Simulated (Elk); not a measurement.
LiH:

```xyz
2
Lattice="0.0000 2.0368 2.0368 2.0368 0.0000 2.0368 2.0368 2.0368 0.0000" Properties=species:S:1:pos:R:3 pbc="T T T"
Li    0.0000    0.0000    0.0000
H     2.0368    2.0368    2.0368
```

Base run:

```yaml
Program: Elk 11.2.3 (patched build)
Functional: TB-mBJ
Potentials_or_basis: APW+lo
rgkmax: 8
k_mesh: 11 × 11 × 11
Occupations: fermi-dirac, width 0.05 eV
Spin: no spin polarisation
```

Its results: band gap on the k mesh 5.22 eV, direct.

The run is repeated on the same cell with these changes: functional from TB-mBJ to PBE. What comes out?

Band gap on the k mesh 3.20 eV, direct.

Caveats: the mesh misses the band edges, which the band path finds closer together; this is a model potential without an energy functional, so only levels have meaning (some runs).

Not every run made on this cell is shown here.

Wall time of the runs with 2 atoms in the input: PBE band structure, 12 s; TB-mBJ band structure, 17 s. They ran on 2 threads of Arm Neoverse V2. The times give a sense of scale, and aren't a controlled comparison. The hosts were shared with other jobs.
